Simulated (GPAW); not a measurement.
# Ge (Cmcm) in GPAW: equation of state with r2SCAN

Aim: the equation of state of Ge with r2SCAN.

Program: GPAW 26.7.0. These are calculated values, not measurements. Logs are shortened: lines on timing, memory, paths and dates and some standing lists are left out, and cuts for length are marked. The log counts tension as positive stress, the text compression.

## 1. The structure

It takes space group Cmcm (No. 63, orthorhombic). Conventional cell: a = 2.976 Å, b = 5.189 Å, c = 4.728 Å, α = 90.00°, β = 90.00°, γ = 90.00°. Ge (site symmetry m2m) is surrounded by 12 Ge at 2.92 to 2.99 Å.

This isn't the form of Ge at room conditions, which is diamond.

## 2. Equation of state, r2SCAN

run.py reads:

```python
from ase import Atoms
from ase.eos import EquationOfState
from ase.io import Trajectory
from ase.units import GPa
from ase.parallel import parprint
from gpaw import GPAW, PW

atoms = Atoms(['Ge', 'Ge'],
              cell=[[1.488052925, -2.59468961, 0.0],
                    [1.488052925, 2.59468961, 0.0],
                    [0.0, 0.0, 4.72759579]],
              scaled_positions=[[0.33344663, 0.66655337, 0.25],
                                [0.66655337, 0.33344663, 0.75]],
              pbc=True)

traj = Trajectory('eos.traj', 'w')
volumes, energies = [], []
for x in [0.94, 0.96, 0.98, 1.0, 1.02, 1.04, 1.06]:
    a = atoms.copy()
    a.set_cell(atoms.cell * x**(1 / 3), scale_atoms=True)
    calc = GPAW(mode=PW(600),
                xc='MGGA_X_R2SCAN+MGGA_C_R2SCAN',
                kpts={'size': (10, 10, 6), 'gamma': True},
                occupations={'name': 'fermi-dirac', 'width': 0.05},
                nbands=11,
                convergence={'density': 1e-05, 'energy': 1e-05},
                maxiter=150,
                txt=f'eos-{x:.2f}.txt')
    a.calc = calc
    energies.append(a.get_potential_energy(force_consistent=True))
    volumes.append(a.get_volume())
    p = -a.get_stress()[:3].mean() / GPa
    calc.write(f'eos-{x:.2f}.gpw')
    traj.write(a)
    parprint(f'{x:.2f} {volumes[-1]:10.4f} A^3 {energies[-1]:14.6f} eV {p:9.3f} GPa', flush=True)

v0, e0, B = EquationOfState(volumes, energies, eos='birchmurnaghan').fit()
parprint(f'V0 = {v0:.4f} A^3, E0 = {e0:.6f} eV, B0 = {B / GPa:.2f} GPa')
```

Potentials or basis: GPAW PAW data sets (gpaw-data 1.2.1), pw.

Run with:

```
$ OMP_NUM_THREADS=1 mpirun -n 4 gpaw python run.py
```

What it wrote:

```text
__  _  _
 | _ |_)|_||  |
 |__||  | ||/\| - 26.7.0

Input parameters:
  mode=PW(ecut=600.0),
  convergence={'density': 1e-05, 'energy': 1e-05},
  kpts=MonkhorstPack(size=(10, 10, 6), gamma=True),
  maxiter=150,
  nbands=11,
  occupations=Occupations(name='fermi-dirac', width=0.05),
  xc=XC(name='MGGA_X_R2SCAN+MGGA_C_R2SCAN')

Diagonalizing LCAO Hamiltonian
Converting LCAO to pw mode

       Ge

        Ge

Atoms  # Å, Bohr magnetons
|   | symbol |        x |         y |        z |    initial magnetic moments |
|---|--------|----------|-----------|----------|-----------------------------|
| 0 |     Ge | 1.457676 |  0.846665 | 1.157772 | ( 0.0000,  0.0000,  0.0000) |
| 1 |     Ge | 1.457676 | -0.846665 | 3.473315 | ( 0.0000,  0.0000,  0.0000) |

Unit cell  # Å
| periodic |        x |         y |        z |  lengths |     angles |
|----------|----------|-----------|----------|----------|------------|
|      yes | 1.457676 | -2.541722 | 0.000000 | 2.930046 |  90.000000 |
|      yes | 1.457676 |  2.541722 | 0.000000 | 2.930046 |  90.000000 |
|      yes | 0.000000 |  0.000000 | 4.631087 | 4.631087 | 120.331510 |

Number of symmetries: 4
Symmetry operations  # r_c * U_cc + t_c -> r_c
|   | kind |            matrix            |
|---|------|------------------------------|
| 0 |  E   |  1, 0, 0,  0, 1, 0,  0, 0, 1 |
| 1 |  C2  |  0, 1, 0,  1, 0, 0,  0, 0,-1 |
| 2 |  σ   |  0,-1, 0, -1, 0, 0,  0, 0, 1 |
| 3 |  i   | -1, 0, 0,  0,-1, 0,  0, 0,-1 |

BZ-sampling:
  Number of BZ points: 600
  Number of IBZ points: 172

  Monkhorst-Pack size: [10, 10, 6]
  Monkhorst-Pack shift: [0.05, 0.05, 0.08333333333333333]

K-points  # in reciprocal-cell coordinates
|     |                                coordinates |     weight |
|-----|--------------------------------------------|------------|
|   0 | (  0.00000000,   0.00000000,   0.00000000) | 0.00166667 |
|   1 | (  0.00000000,   0.00000000,   0.16666667) | 0.00333333 |
|   2 | (  0.00000000,   0.00000000,   0.33333333) | 0.00333333 |
|   3 | (  0.00000000,   0.00000000,   0.50000000) | 0.00166667 |
|   4 | (  0.10000000,  -0.10000000,  -0.33333333) | 0.00333333 |
|   5 | (  0.10000000,  -0.10000000,  -0.16666667) | 0.00333333 |
|   6 | (  0.10000000,  -0.10000000,   0.00000000) | 0.00333333 |
|   7 | (  0.10000000,  -0.10000000,   0.16666667) | 0.00333333 |
|   8 | (  0.10000000,  -0.10000000,   0.33333333) | 0.00333333 |
|   9 | (  0.10000000,  -0.10000000,   0.50000000) | 0.00333333 |
| ... |                                            |            |
| 171 | (  0.50000000,   0.50000000,   0.50000000) | 0.00166667 |

Plane wave coefficients: 1158
Cutoff: 600.0 eV

Spin-components: 1 (collinear spins)
Bands:           11
Projectors:      10
Spin-degeneracy: 2
Datatype:        complex128

Parallelization:
  kpt:    4
  domain: 1
  band:   1

Density:
  Valence electrons: 8.0
  Components: 1
  Grid points: [18 18 27]
  Charge: 0.0  # |e|

Potential:
  Grid points: [18 18 27]

species:
  Ge:
    name:    Germanium
    Z:       32.0
    valence: 4
    core:    28
    charge:  0.0  # [|e|]
    compensation charges:
      type: gauss
      rc: 0.32  # [Å]
      lmax: 2
    cutoffs:
      filter: 1.77  # [Å]
      core: 3.42  # [Å]
    projectors
    | kind |    occ | energy [eV] | rcut [Å] |
    |------|--------|-------------|----------|
    |   4s |  2.000 |     -11.726 |    1.005 |
    |   4p |  2.000 |      -3.896 |    1.005 |
    |    s |        |      15.485 |    1.005 |
    |    p |        |      23.315 |    1.005 |
    |    d |        |       0.000 |    1.005 |

    Using partial waves for Ge as LCAO basis

Reference energy: -114195.275705  # eV

eigensolver:
  PPCG
  Converge bands: occupied
  niter=2

density mixing:
  MSR1-Mixer
  Pratt-step length: 0.05
  Maximum mixing coefficient: 0.75
  Old densities: 10
  SVD Regularization: 0.005
  Good broyden scale: 1.0
  Trust region scale: 1.0
  Backstep threshold: 4.0
  History deletion threshold: 6.0
  Fourier metric: weight=20.0, sigma=0.015

occupation numbers:
  Fermi-Dirac:
    width: 0.0500  # eV

poisson solver:
  ecut: 4800.0  # eV

xc functional:
  name: MGGA_X_R2SCAN+MGGA_C_R2SCAN with 2 nearest neighbor stencil

convergence criteria:
- Maximum integral of absolute [dens]ity change: 1e-05 electrons / valence electron
- Maximum [total energy] change in last 3 cyles: 1e-05 eV / valence electron
- Maximum integral of absolute [eigenst]ate change: 4e-08 eV^2 / valence electron
maximum number of iterations: 150

SCF iterations
|iter     | |      energy | eigst |  dens |
|---------|-|-------------|-------|-------|
|iter:   1| |  -24.594984 | -0.49 |       |
|iter:   2| |  -23.786708 | -2.42 | -1.40 |
|iter:   3| | -350.048015 | +1.64 | -1.35 |
|iter:   4| |  -23.133633 | +0.84 | +0.66 |
|iter:   5| |  -23.804370 | -1.15 | -1.67 |
|iter:   6| |  -23.804049 | -3.28 | -1.57 |
|iter:   7| |  -23.804355 | -4.09 | -2.32 |
|iter:   8| |  -23.804577 | -4.10 | -2.26 |
|iter:   9| |  -23.804596 | -6.01 | -2.86 |
|iter:  10| |  -23.804604c| -6.21 | -3.00 |
|iter:  11| |  -23.804607c| -6.94 | -3.25 |
|iter:  12| |  -23.804607c| -7.28 | -3.45 |
|iter:  13| |  -23.804608c| -7.64c| -3.69 |
|iter:  14| |  -23.804608c| -8.14c| -3.96 |
|iter:  15| |  -23.804607c| -8.16c| -4.26 |
|iter:  16| |  -23.804607c| -9.14c| -6.02c|

Converged in 16 steps
Energy contributions relative to reference atoms: (reference = -114195.275705)

Energy contributions:
  Kinetic:          22.202130
  Coulomb:         -18.800607
  Zero:             -0.054884
  External:          0.000000
  Xc:              -27.146009
  Entropy:          -0.010474
  Spinorbit:         0.000000
  ----------------------------
  Free energy:     -23.809845
  Extrapolated:    -23.804607

dipole moment: (0.000181, -0.000000, 0.000287)  # |e|*Ang

Fermi level: 8.901
Eigenvalues  # (at kpt = [0.000, 0.000, 0.000])
| band index |      eig [eV] | occ [0-2] |
|------------|---------------|-----------|
|          0 |        -5.702 |     2.000 |
|          1 |         1.006 |     2.000 |
|          2 |         2.686 |     2.000 |
|          3 |        16.366 |     0.000 |
|          4 |        16.498 |     0.000 |
|          5 |        18.655 |     0.000 |
|          6 |        18.791 |     0.000 |
|          7 |        20.415 |     0.000 |
|          8 |        21.499 |     0.000 |
|          9 |        22.921 |     0.000 |
|         10 |        24.043 |     0.000 |

No gap
No difference between direct/indirect transitions

Stress tensor  # eV/Ang^3
|         x |         y |         z |
|-----------|-----------|-----------|
| -0.035089 |  0.000000 |  0.000000 |
|  0.000000 | -0.039370 |  0.000000 |
|  0.000000 |  0.000000 | -0.057543 |

# Writing to eos-0.94.gpw (mode='')
```

Run time: 4.9 min. Hardware: 4 MPI ranks of Arm Neoverse V2, shared host; peak memory 0.45 GiB.

Results:

* Equilibrium volume: 18.62 Å³/atom (rough: see the caveat)
* Bulk modulus at fixed shape and positions: 74 GPa (rough)

Energy against volume, from the lowest point:
```
volume (Å³/atom)  energy (meV/atom)
          17.158              30.25
          17.523              16.42
          17.888               7.00
          18.253               1.67
          18.618               0.00
          18.984               1.63
          19.349               6.18
```

Caveat: the cell was scaled at fixed shape and fractional positions, which overstates the stiffness of a crystal with free parameters, most of all of layers and chains; the PAW data sets were made with another functional, which shifts forces and pressure a little.
